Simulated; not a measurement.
# ThN: how much relativity matters

Aim: hold the cell of ThN and change the physics step by step: no relativity; spin-orbit coupling on; inner shells corrected to Dirac's equation.

Program: an electronic-structure code. Level of theory: DFT, at the level named in each step. These are calculated values, not measurements.

## Step 1: Starting point

Symmetry: Fm-3m, No. 225, cubic system. The conventional cell has a = 5.150 Å, b = 5.150 Å, c = 5.150 Å, α = 90.00°, β = 90.00°, γ = 90.00°. Th (site symmetry m-3m) has 6 N at 2.58 Å as nearest neighbours. N (site symmetry m-3m) is surrounded by 6 Th at 2.58 Å.

Structure file:

```
CELL_PARAMETERS angstrom
0.00000 2.57500 2.57500
2.57500 0.00000 2.57500
2.57500 2.57500 0.00000
ATOMIC_POSITIONS crystal
Th 0.50000 0.50000 0.50000
N 0.00000 0.00000 0.00000
```

The cell comes from a crystallographic database entry that wasn't checked; take it as a given geometry, which may be far from equilibrium.

Atoms are numbered in the order of the input: Th1, N2.

## Step 2: No relativity, LAPW

Input file input.yaml:

```yaml
crystal:
  lattice:
    - [0.0, 2.575, 2.575]
    - [2.575, 0.0, 2.575]
    - [2.575, 2.575, 0.0]
  atoms:
    - { symbol: Th, position: [0.5, 0.5, 0.5] }
    - { symbol: "N", position: [0.0, 0.0, 0.0] }
kpoints:
  mp_grid: { grid: [10, 10, 10] }
  band_path:
    path:
      - [0.0, 0.0, 0.0]
      - [0.5, 0.0, 0.5]
      - [0.625, 0.25, 0.625]
      - [0.375, 0.375, 0.75]
      - [0.0, 0.0, 0.0]
      - [0.5, 0.5, 0.5]
      - [0.5, 0.25, 0.75]
      - [0.5, 0.0, 0.5]
    npoints: 5
scf:
  occupations: { method: fermi_dirac, width: 0.02 }
hamiltonian:
  xc: pbe
  pseudopotentials:
    kind: all_electron
    lapw: { basis_error: 0.0005 }
    relativity: none
output:
  forces: true
  stress: true
  eigenvalues: true
```

The log of the run (excerpt; [...] marks lines left out):

```text
LAPW: plane waves up to 8.131 Å⁻¹, error target 5.0e-4 eV per atom; N in spheres of 1.162 Å, 7 of its electrons in bands, Dirac shells []; Th in spheres of 1.413 Å, 44 of its electrons in bands, Dirac shells []
[...]
Pseudopotentials: kind: all_electron
Pseudopotential: Th, LAPW, valence charge 44, Schrödinger's equation, point nucleus
Pseudopotential: N, LAPW, valence charge 7, Schrödinger's equation, point nucleus
Functional definition: PBE
[...]
Crystal: 2 atoms, lattice volume = 34.148 Å³
Basis set: ecut = 251.88646337343357 eV, 331 PW (Γ), exchange–correlation at level 2
Bands: 31, of which v1, the nominal top of the filled ones, is band 26 counted from 1 (25 counted from 0)
Symmetry: 48 space group operations
Space group: Fm-3m (ITA 225), of the structure as read, at distance tolerance 3.2e-5 Å
k-points: 47 of 1000
[...]
SCF iter   1: F=—  HF=-664471.590026 eV  |F-HF|=—  |Δ(HF+E_count)|=         —  Δρ=6.18e-2  dr2=1.66e0  ethr=3.25e-3  ⟨swp⟩=2.0  Hψ=8849  notcnv=0
[...]
the basis was enlarged: its passes take 1.1 MiB over the memory plan, 1 of 1 planned eigensolver slots
[...]
SCF iter  12: F=-664469.940970 eV  HF=-664469.940971 eV  |F-HF|=4.92e-8  |Δ(HF+E_count)|=   6.52e-9  Δρ=7.34e-6  dr2=2.95e-8  ethr=2.08e-10  ⟨swp⟩=2.0  Hψ=4501  notcnv=0
[...]
NSCF: frozen V_eff on 36 k-points
SCF converged after 12 iterations
Free energy (F): -664469.940970 eV
[...]
E sigma→0 (E₀):  -664469.939760 eV
Entropy (-TS):   -0.002421 eV (-1.210 meV/atom)
Fermi energy:    21.259711 eV
[...]
--- Forces (eV/Å), atoms counted from 1 ---
  atom   1  Th     0.00000000    -0.00000000     0.00000000
  atom   2  N     -0.00000000     0.00000000     0.00000000
[...]
--- Stress (GPa, compression-positive) ---
        6.932284       0.000000      -0.000000
        0.000000       6.932284       0.000000
       -0.000000       0.000000       6.932284
  P = ⅓ Tr σ = 6.9323 GPa (69.323 kbar)
--- Band table (eV; the first three rows and the last of 47) ---
[...]
```

Run time: 12 s. Hardware: 1 thread, shared host.

Read from it: pressure 6.93 GPa; no gap.

## Step 3: Spin-orbit coupling on, LAPW

Edit input.yaml of step 2 so:

```diff
@@ -25,6 +25,3 @@
   xc: pbe
-  pseudopotentials:
-    kind: all_electron
-    lapw: { basis_error: 0.0005 }
-    relativity: none
+  pseudopotentials: { kind: all_electron, lapw: { basis_error: 0.0005 } }
 output:
@@ -33 +30,4 @@
   eigenvalues: true
+magnetization:
+  noncollinear: true
+  spin_orbit: true
```

The log of the run:

```text
LAPW: plane waves up to 8.187 Å⁻¹, error target 5.0e-4 eV per atom; Dirac's equation on spinors; N in spheres of 1.162 Å, 7 of its electrons in bands; Th in spheres of 1.413 Å, 44 of its electrons in bands
Engine: dft
[... 1 set-up line as earlier in the session ...]
Pseudopotential: Th, LAPW, valence charge 44, Dirac's equation, gaussian nucleus
Pseudopotential: N, LAPW, valence charge 7, Dirac's equation, gaussian nucleus
[... 1 set-up line as earlier in the session ...]
  parameter kappa = 0.804
  parameter beta = 0.06672455060314922
  exchange = pbe_x(kappa = kappa, mu = beta*pi^2/3)
  correlation = pbe_c(beta = beta)
non-collinear run that drives no moment, with spin-orbit: no starting moment large enough to seed its density (crystal.atoms[].spin), no starting occupations that ask for one, no magnetisation constraint and no magnetic field, so the semilocal B_xc is pinned to zero
Crystal: 2 atoms, lattice volume = 34.148 Å³
Basis set: ecut = 255.35627392161607 eV, 331 PW (Γ), exchange–correlation at level 2
Bands: 62, of which v1, the nominal top of the filled ones, is band 51 counted from 1 (50 counted from 0)
Symmetry: 48 space group operations + 48 with time reversal
Magnetic group: BNS 225.117 (UNI 1619), of the structure as read, at distance tolerance 3.2e-5 Å
k-points: 47 of 1000
Non-local potential: Th, projectors of the file, none
Non-local potential: N, projectors of the file, none
Initial density: superposition of atomic densities (chi_scale 0.1, normalization cell, long waves kept (reshape's long-wave potential 0.00 eV rms))
Initial wavefunctions: plane waves of lowest kinetic energy (no species holds an atomic orbital)
Functional: x = pbe(κ = 0.804, μ = 0.2195149727645171), c = pbe(β = 0.06672455060314922)
iter 1 solved again at ethr=7.33e-3 eV; its pass at ethr=1.00e-1 eV (dr2=3.74e0 eV) is discarded
SCF iter   1: F=—  HF=-723217.299753 eV  |F-HF|=—  |Δ(HF+E_count)|=         —  Δρ=8.36e-2  dr2=3.74e0  dr2_m=0.00e0 (ungated)  ethr=7.33e-3  |M|=0.00e0 ∫|m|=0.00e0 μB  β_m=0.30  ⟨swp⟩=2.0  Hψ=17473  notcnv=0
preconditioner: auto → none  [insulator: Δε(μ)=0.071 eV  Ē_g=13.887 eV  σ=0.020 eV  W_gap=0.65  n_scr=14 (ndim 8)  ℏωp=24.6 eV  f_vac=0.000  D(μ)=1.11/eV (n_scr^D=8)  ε∞_Penn≈4.1]
iter 2 solved again at ethr=7.42e-5 eV; its pass at ethr=7.32e-3 eV (dr2=3.79e-2 eV) is discarded
SCF iter   2: F=—  HF=-723215.655571 eV  |F-HF|=—  |Δ(HF+E_count)|=    1.64e0  Δρ=1.12e-2  dr2=3.78e-2  dr2_m=0.00e0 (ungated)  ethr=7.42e-5  |M|=0.00e0 ∫|m|=0.00e0 μB  β_m=0.28  ⟨swp⟩=2.2  Hψ=15018  notcnv=0
SCF iter   3: F=—  HF=-723215.564866 eV  |F-HF|=—  |Δ(HF+E_count)|=         —  Δρ=1.28e-2  dr2=7.93e-2  dr2_m=0.00e0 (ungated)  ethr=7.41e-5  |M|=0.00e0 ∫|m|=0.00e0 μB  β_m=0.50  ⟨swp⟩=3.0  Hψ=9876  notcnv=0
the basis was enlarged: its passes take 7.3 MiB over the memory plan, 1 of 1 planned eigensolver slots
SCF iter   4: F=—  HF=-723215.548366 eV  |F-HF|=—  |Δ(HF+E_count)|=   1.65e-2  Δρ=1.89e-3  dr2=1.05e-3  dr2_m=0.00e0 (ungated)  ethr=7.41e-5  |M|=0.00e0 ∫|m|=0.00e0 μB  β_m=0.48  ⟨swp⟩=2.7  Hψ=9511  notcnv=0
SCF iter   5: F=—  HF=-723215.547152 eV  |F-HF|=—  |Δ(HF+E_count)|=   1.21e-3  Δρ=4.89e-4  dr2=8.67e-5  dr2_m=0.00e0 (ungated)  ethr=2.06e-6  |M|=0.00e0 ∫|m|=0.00e0 μB  β_m=0.71  ⟨swp⟩=2.9  Hψ=9480  notcnv=0
SCF iter   6: F=—  HF=-723215.547125 eV  |F-HF|=—  |Δ(HF+E_count)|=   2.67e-5  Δρ=1.77e-4  dr2=1.62e-5  dr2_m=0.00e0 (ungated)  ethr=1.70e-7  |M|=0.00e0 ∫|m|=0.00e0 μB  β_m=0.65  ⟨swp⟩=3.0  Hψ=9234  notcnv=0
SCF iter   7: F=—  HF=-723215.547124 eV  |F-HF|=—  |Δ(HF+E_count)|=   1.43e-6  Δρ=9.52e-5  dr2=5.21e-6  dr2_m=0.00e0 (ungated)  ethr=3.18e-8  |M|=0.00e0 ∫|m|=0.00e0 μB  β_m=0.83  ⟨swp⟩=2.0  Hψ=8941  notcnv=0
SCF iter   8: F=-723215.547122 eV  HF=-723215.547122 eV  |F-HF|=2.74e-8  |Δ(HF+E_count)|=   1.65e-6  Δρ=6.53e-6  dr2=2.42e-8  dr2_m=0.00e0 (ungated)  ethr=1.02e-8  |M|=0.00e0 ∫|m|=0.00e0 μB  ⟨swp⟩=2.4  Hψ=8961  notcnv=0
SCF 1 converged in 8 iterations: F = -723215.547122 eV  dr2 = 2.42e-8
NSCF: frozen V_eff on 36 k-points
SCF converged after 8 iterations
Magnetization: |M| = 0.0000 μB,  M = (+0.0000, +0.0000, +0.0000) μB
Absolute magnetization: 0.0000 μB (∫|m|)
  site 0: m = (+0.0000, +0.0000, +0.0000) μB, |m| = 0.0000 μB  (R = 1.41 Å)
  site 1: m = (+0.0000, +0.0000, +0.0000) μB, |m| = 0.0000 μB  (R = 1.16 Å)
Free energy (F): -723215.547122 eV
Harris-Foulkes:  -723215.547122 eV  (|F-HF|=2.74e-8)
Internal energy: -723215.545667 eV  (E = F + TS)
E sigma→0 (E₀):  -723215.546394 eV
Entropy (-TS):   -0.001456 eV (-0.728 meV/atom)
Fermi energy:    22.041989 eV
--- Per-component energies (eV) ---
  E_band       = -6833.749949
  E_kinetic    = 874304.705822
  E_xc         = -12697.512166
  E_electrostatic = -1584822.739323  (all electrons and nuclei)
  E_smearing   = -0.001456  (= −TS)
  E_closure    = 0.000000  (closes the sum)
  E_atoms      = -723196.751248  (free atoms, spherical and without spin; not in F)
  Σ components = -723215.547122   (vs F -723215.547122, Δ=0.00e0)
  Basis errors (estimates in eV, not in F): energy 2.5e-4 per atom: plane waves 2.2e-4 (1.2e-4 summed), levels above the bands 4.1e-81, relativity 2.2e-7, radial functions 2.2e-5, core shells 1.8e-9; eigenvalues (radial functions only) 8.6e-7; not estimated: angular momenta, meshes, grids; target (lapw.basis_error) 5.0e-4; muffin-tin radii N 1.162 Å, Th 1.413 Å
--- Forces (eV/Å), atoms counted from 1 ---
  atom   1  Th    -0.00000000    -0.00000000     0.00000000
  atom   2  N     -0.00000000    -0.00000000     0.00000000
  max |Σ_I F_I| component: 8.13e-24 eV/Å
--- Stress (GPa, compression-positive) ---
        2.061627       0.000000      -0.000000
        0.000000       2.061627       0.000000
       -0.000000       0.000000       2.061627
  P = ⅓ Tr σ = 2.0616 GPa (20.616 kbar)
--- Band table (eV; the first three rows and the last of 47) ---
  k-point 0: bands = ["-354.3771", "-354.3771", "-303.4429", "-303.4429", "-303.4351", "-303.4351", "-303.4351", "-303.4351", "-293.8894", "-293.8894", "-293.8827", "-293.8827", "-293.8827", "-293.8827", "-293.8780", "-293.8780", "-251.8400", "-251.8400", "-194.8811", "-194.8811", "-148.5194", "-148.5194", "-148.5194", "-148.5194", "-64.9042", "-64.9042", "-64.9042", "-64.9042", "-58.0937", "-58.0937", "-58.0937", "-58.0937", "-58.0891", "-58.0891", "-16.8651", "-16.8651", "-0.0904", "-0.0904", "7.8001", "7.8001", "7.8513", "7.8513", "7.8513", "7.8513", "19.1037", "19.1037", "19.3587", "19.3587", "19.3587", "19.3587", "22.9690", "22.9690", "22.9690", "22.9690", "23.0276", "23.0276", "23.3295", "23.3295", "23.4548", "23.4548", "25.9832", "25.9832"]
  k-point 1: bands = ["-354.3771", "-354.3771", "-303.4429", "-303.4429", "-303.4351", "-303.4351", "-303.4351", "-303.4351", "-293.8894", "-293.8894", "-293.8827", "-293.8827", "-293.8827", "-293.8827", "-293.8780", "-293.8780", "-251.8400", "-251.8400", "-194.8811", "-194.8811", "-148.5194", "-148.5194", "-148.5194", "-148.5194", "-64.9042", "-64.9042", "-64.9042", "-64.9042", "-58.0937", "-58.0937", "-58.0936", "-58.0936", "-58.0891", "-58.0891", "-16.8452", "-16.8452", "-0.1512", "-0.1512", "6.8725", "6.8725", "7.8294", "7.8294", "8.7866", "8.7866", "18.8066", "18.8066", "19.0531", "19.0531", "19.1496", "19.1496", "22.3240", "22.3240", "23.1056", "23.1056", "23.3023", "23.3023", "24.0506", "24.0506", "24.1051", "24.1051", "25.7188", "25.7188"]
  k-point 2: bands = ["-354.3771", "-354.3771", "-303.4429", "-303.4429", "-303.4351", "-303.4351", "-303.4351", "-303.4351", "-293.8894", "-293.8894", "-293.8827", "-293.8827", "-293.8827", "-293.8827", "-293.8780", "-293.8780", "-251.8400", "-251.8400", "-194.8811", "-194.8811", "-148.5194", "-148.5194", "-148.5194", "-148.5194", "-64.9042", "-64.9042", "-64.9041", "-64.9041", "-58.0937", "-58.0937", "-58.0934", "-58.0934", "-58.0889", "-58.0889", "-16.7926", "-16.7926", "-0.3137", "-0.3137", "6.0424", "6.0424", "7.7731", "7.7731", "9.6357", "9.6357", "17.9773", "17.9773", "18.6099", "18.6099", "18.6693", "18.6693", "22.1226", "22.1226", "23.4553", "23.4553", "23.6024", "23.6024", "24.8774", "24.8774", "25.5533", "25.5533", "25.6208", "25.6208"]
  k-point 46: bands = ["-354.3771", "-354.3771", "-303.4429", "-303.4429", "-303.4351", "-303.4351", "-303.4351", "-303.4351", "-293.8894", "-293.8894", "-293.8827", "-293.8827", "-293.8827", "-293.8827", "-293.8780", "-293.8780", "-251.8400", "-251.8400", "-194.8811", "-194.8811", "-148.5194", "-148.5194", "-148.5194", "-148.5194", "-64.9040", "-64.9040", "-64.9039", "-64.9039", "-58.0933", "-58.0933", "-58.0933", "-58.0933", "-58.0884", "-58.0884", "-16.5819", "-16.5819", "-0.7974", "-0.7974", "5.6363", "5.6363", "5.9598", "5.9598", "9.1917", "9.1917", "17.9673", "17.9673", "19.5339", "19.5339", "20.6468", "20.6468", "21.7931", "21.7931", "23.2831", "23.2831", "24.6553", "24.6553", "25.0800", "25.0800", "25.3378", "25.3378", "25.5975", "25.5975"]
```

It took 86 s on 1 thread, shared host.

This run gives: pressure 2.06 GPa; no gap.

At the corners of the path (eV, zero at the Fermi level):

```tsv
point	band 49	band 50	band 51	band 52	band 53	band 54	band 55
Γ	-2.68	-2.68	0.93	0.93	0.93	0.93	0.99
X	-1.80	-1.80	-0.97	-0.97	2.48	2.48	2.60
U	-1.56	-1.56	-0.58	-0.58	2.03	2.03	2.26
K	-1.56	-1.56	-0.58	-0.58	2.03	2.03	2.26
Γ	-2.68	-2.68	0.93	0.93	0.93	0.93	0.99
L	-4.28	-4.28	1.69	1.69	2.21	2.21	2.22
W	-1.43	-1.43	0.50	0.50	0.51	0.51	2.62
X	-1.80	-1.80	-0.97	-0.97	2.48	2.48	2.60
```

## Step 4: Spin-orbit coupling on, PAW

Edit input.yaml of step 3 so:

```diff
@@ -25,3 +25,3 @@
   xc: pbe
-  pseudopotentials: { kind: all_electron, lapw: { basis_error: 0.0005 } }
+  pseudopotentials: { kind: paw_fr }
 output:
@@ -30,2 +30,3 @@
   eigenvalues: true
+  efg: { contact_densities: true }
 magnetization:
```

The log of the run (excerpt; [...] marks lines left out):

```text
[...]
Pseudopotentials: kind: paw_fr
Pseudopotential: Th, paw_fr, valence charge 12, recommended cutoff 420 eV (normal)#standard-fr
Pseudopotential: N, paw_fr, valence charge 5, recommended cutoff 420 eV (normal)#standard-fr
[... 1 set-up line as earlier in the session ...]
[...]
non-collinear run that drives no moment, with spin-orbit: no starting moment large enough to seed its density (crystal.atoms[].spin), no starting occupations that ask for one, no magnetisation constraint and no magnetic field, so the semilocal B_xc is pinned to zero
Crystal: 2 atoms, lattice volume = 34.148 Å³
Basis set: ecut = 420 eV, 645 PW (Γ), exchange–correlation on 50×50×50 points (8 copies of the dense FFT grid, shifted against one another)
Bands: 26, of which v1, the nominal top of the filled ones, is band 17 counted from 1 (16 counted from 0)
[... 1 set-up line as earlier in the session ...]
[...]
  atom   2  N      0.00000000     0.00000000     0.00000000
[...]
--- Stress (GPa, compression-positive) ---
        1.974485       0.000000      -0.000000
        0.000000       1.974485       0.000000
       -0.000000       0.000000       1.974485
  P = ⅓ Tr σ = 1.9745 GPa (19.745 kbar)
--- PAW observables at the nuclei: V_zz in 10²¹ V/m², potentials from the cell's mean, atoms counted from 1 ---
  atom   1  Th V_zz =    -0.000000   η = 0.0000   by run symmetry: forbidden
            electrostatic potential = -20612.746977 V   contact ρ = 31616014.860904 e/Å³
  atom   2  N  V_zz =    -0.000000   η = 0.0000   by run symmetry: forbidden
            electrostatic potential = -527.508472 V   contact ρ = 1416.345741 e/Å³
--- Band table (eV; the first three rows and the last of 47) ---
  k-point 0: bands = ["-21.9710", "-21.9710", "-5.1948", "-5.1948", "2.6992", "2.6992", "2.7480", "2.7480", "2.7480", "2.7480", "14.0040", "14.0040", "14.2585", "14.2585", "14.2585", "14.2585", "17.8716", "17.8716", "17.8716", "17.8716", "17.9235", "17.9235", "18.2325", "18.2325", [...]
[...]
```

It took 16 s on 1 thread, shared host.

Read from it: pressure 1.97 GPa; no gap.

## Step 5: Inner shells corrected to Dirac's equation, LAPW

Input file input.yaml:

```yaml
crystal:
  lattice:
    - [0.0, 2.575, 2.575]
    - [2.575, 0.0, 2.575]
    - [2.575, 2.575, 0.0]
  atoms:
    - { symbol: Th, position: [0.5, 0.5, 0.5] }
    - { symbol: "N", position: [0.0, 0.0, 0.0] }
kpoints:
  mp_grid: { grid: [10, 10, 10] }
scf:
  occupations: { method: fermi_dirac, width: 0.02 }
hamiltonian:
  xc: pbe
  pseudopotentials:
    kind: all_electron
    lapw: { basis_error: 0.0005 }
    dirac_shells: { Th: ["4p", "4d"] }
output:
  forces: true
  stress: true
  eigenvalues: true
```

The log of the run (excerpt; [...] marks lines left out):

```text
LAPW: plane waves up to 8.151 Å⁻¹, error target 5.0e-4 eV per atom; small_component_spin mean_spin; N in spheres of 1.159 Å, 7 of its electrons in bands, Dirac shells []; Th in spheres of 1.416 Å, 44 of its electrons in bands, Dirac shells [2p, 3p, 4p, 3d, 4d]
[...]
[... 1 set-up line as earlier in the session ...]
Pseudopotential: Th, LAPW, valence charge 44, Koelling and Harmon's equation with Dirac's for 2p 3p 4p 3d 4d, gaussian nucleus
Pseudopotential: N, LAPW, valence charge 7, Koelling and Harmon's equation, gaussian nucleus
[... 1 set-up line as earlier in the session ...]
[...]
Crystal: 2 atoms, lattice volume = 34.148 Å³
Basis set: ecut = 253.13255364275616 eV, 331 PW (Γ), exchange–correlation at level 2
Bands: 31, of which v1, the nominal top of the filled ones, is band 26 counted from 1 (25 counted from 0)
[... 1 set-up line as earlier in the session ...]
[...]
SCF iter   1: F=—  HF=-723185.155781 eV  |F-HF|=—  |Δ(HF+E_count)|=         —  Δρ=8.41e-2  dr2=3.78e0  ethr=7.42e-3  ⟨swp⟩=2.0  Hψ=8814  notcnv=0
[...]
the basis was enlarged: its passes take 443.3 KiB over the memory plan, 1 of 1 planned eigensolver slots
[...]
SCF iter   9: F=-723183.394698 eV  HF=-723183.394699 eV  |F-HF|=4.06e-8  |Δ(HF+E_count)|=   2.52e-7  Δρ=7.79e-6  dr2=3.58e-8  ethr=1.44e-9  ⟨swp⟩=2.0  Hψ=4494  notcnv=0
[...]
SCF converged after 9 iterations
Free energy (F): -723183.394698 eV
[...]
E sigma→0 (E₀):  -723183.393973 eV
Entropy (-TS):   -0.001451 eV (-0.726 meV/atom)
Fermi energy:    22.020487 eV
[...]
--- Forces (eV/Å), atoms counted from 1 ---
  atom   1  Th     0.00000000    -0.00000000    -0.00000000
  atom   2  N     -0.00000000     0.00000000     0.00000000
[...]
--- Stress (GPa, compression-positive) ---
        2.546661       0.000000       0.000000
        0.000000       2.546661       0.000000
        0.000000       0.000000       2.546661
  P = ⅓ Tr σ = 2.5467 GPa (25.467 kbar)
--- Band table (eV; the first three rows and the last of 47) ---
[...]
```

Run time: 11 s. Hardware: 1 thread, shared host.

In short: pressure 2.55 GPa; no gap.

## Step 6: Comparison

```
                                             run  pressure (GPa)  SCF cycles
                             no relativity, LAPW            6.93          12
                    spin-orbit coupling on, LAPW            2.06           8
                     spin-orbit coupling on, PAW            1.97           7
inner shells corrected to Dirac's equation, LAPW            2.55           9
```

## Step 7: What came out

| quantity | value |
| --- | --- |
| pressure, no relativity, LAPW | 6.93 GPa |
| pressure, spin-orbit coupling on, LAPW | 2.06 GPa |
| pressure, inner shells corrected to Dirac's equation, LAPW | 2.55 GPa |

Going from no relativity to the scalar-relativistic run with inner shells corrected to Dirac's equation moves the pressure by -4.39 GPa; the heaviest element has Z = 90. From that run, spin-orbit coupling moves the pressure by -0.49 GPa. With spin-orbit coupling, PAW lies -0.09 GPa from LAPW in pressure. 
